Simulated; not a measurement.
Two runs on ZnPt

The cell is COD entry 1522602, as deposited and not checked against the literature; nothing was relaxed.

First run: DFT, PBE, all-electron LAPW, scalar-relativistic.

Command: `dft run input.yaml --threads 1 --pin off --max-ram 2048MiB --backend cpu --events-out ev --progress --plain --runs-dir out` The run took 24 s on 1 thread of Intel(R) Xeon(R) 6975P-C (Granite Rapids) (shared host), peak memory 0.66 GiB.

```yaml
crystal:
  lattice:
    - [2.864, 0.0, 0.0]
    - [0.0, 2.864, 0.0]
    - [0.0, 0.0, 3.51]
  atoms:
    - { symbol: Zn, position: [0.5, 0.5, 0.5] }
    - { symbol: Pt, position: [0.0, 0.0, 0.0] }
kpoints:
  mp_grid: { grid: [11, 11, 9] }
scf:
  occupations: { method: tetrahedron }
hamiltonian:
  xc: pbe
  pseudopotentials: { kind: all_electron, lapw: { basis_error: 0.00025 } }
output:
  forces: true
  stress: true
  eigenvalues: true
```

Result: converged; pressure 2.58 GPa; no gap on the k mesh; 11 SCF iterations.

Spin–orbit coupling is left out, though it moves levels of the heavy atoms by tenths of an eV or more.

The input is then changed:

```diff
@@ -8,9 +8,9 @@
     - { symbol: Pt, position: [0.0, 0.0, 0.0] }
 kpoints:
-  mp_grid: { grid: [11, 11, 9] }
+  mp_grid: { grid: [11, 11, 9], shift: [0.5, 0.5, 0.5] }
 scf:
   occupations: { method: tetrahedron }
 hamiltonian:
-  xc: pbe
+  xc: lda
   pseudopotentials: { kind: all_electron, lapw: { basis_error: 0.00025 } }
 output:
```

Q: Predict the outcome of the changed run.

A: It converged; pressure -10.95 GPa; no gap on the k mesh; 10 SCF iterations.
